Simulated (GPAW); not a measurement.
The system is TiAu.

```
Au Ti
1.0
     3.25400    0.00000    0.00000
     0.00000    3.25400    0.00000
     0.00000    0.00000    3.25400
Au Ti
1 1
Direct
  0.00000 0.00000 0.00000
  0.50000 0.50000 0.50000
```

Measurements of this composition are mostly on another form, of space group No. 51.

| Item | Value |
| --- | --- |
| Program | GPAW 26.7.0 |
| Task | relaxation of cell and atoms |
| Functional | PBEsol |
| Potentials or basis | PAW data sets generated in the run's folder for this functional |
| Cutoff | 600 eV |
| Basis | pw |
| k mesh | 8 × 8 × 8 |
| Occupations | fermi-dirac, width 0.05 eV |
| Spin | no spin polarisation |

At the start: pressure -4.5 GPa; volume 17.23 Å³/atom.

Problem. How do energy, volume and symmetry change on relaxing?

Solution. Over 3 steps the energy falls by 5.9 meV/atom and the volume is 16.71 Å³/atom (-3.0 %); space group Pm-3m (No. 221, to 0.05 Å).

The path:
```tsv
step	energy change (eV)	largest force (eV/Å)	pressure (GPa)	volume (Å³)
1	0.0000	0.0000	-4.48	34.46
2	-0.0073	0.0000	-3.00	34.10
3	-0.0119	0.0000	0.14	33.41
```

Final structure:
```xyz
2
Lattice="3.2209 0.0000 0.0000 0.0000 3.2209 0.0000 0.0000 0.0000 3.2209" Properties=species:S:1:pos:R:3 pbc="T T T"
Au    0.0000    0.0000    0.0000
Ti    1.6104    1.6104    1.6104
```

Caveat: with these Cu and Au data sets, volumes or pressures lay over 1.5 % or 2 GPa off other programs in two to four cells of ten; the real-space grid changes only in steps as the cell moves.

The PBEsol cell relaxation behind this (2 atoms in its input) took 43 s (wall time) on one thread of Arm Neoverse V2. The host was shared, so the time is rough.
